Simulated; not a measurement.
**Ti₃C₂ (P6_3/mmc): electronic heat capacity and spin susceptibility from the density of states**

Computed with DFT PBE, scalar-relativistic, plane waves, PAW.

Plane waves to 420 eV, a k mesh through Γ of 12×12×4 on the computed 10-atom cell and Gaussian smearing (0.10 eV); no spin polarisation.

Relaxed cell: P6_3/mmc, a = 3.072 Å, b = 3.072 Å, c = 15.153 Å, α = 90.00°, β = 90.00°, γ = 120.00°, 10 atoms in the primitive cell. Whether it is the stable form of this composition wasn't checked.

The density of states at the Fermi level is 2.523 states/eV in the cell of 10 atoms (2 formula units; both spins, tetrahedra on a 18×18×6 mesh).

Question: What Sommerfeld coefficient and Pauli susceptibility does this give?

Answer: Per formula unit N(E_F) = 1.261 states/eV. γ = (π²/3) k_B² N(E_F) N_A = 2.357 mJ/(mol K²) per state/eV, so γ = 3.0 mJ/(mol K²), a mole of formula units. χ_P = μ_B² N(E_F) N_A = 3.23×10⁻⁵ emu/mol per state/eV gives 4.1×10⁻⁵ emu/mol. This is the bare band result: a measured γ of the same phase is as a rule larger by a factor 1 + λ from phonons and spin fluctuations, the spin part of χ is larger by the Stoner factor, and a measured χ also holds orbital and core terms. N(E_F) at one energy is sensitive to the mesh where the density of states has sharp peaks.

Cost: 1 run of about 2.9 core-minutes, on Arm Neoverse V2 (shared hosts).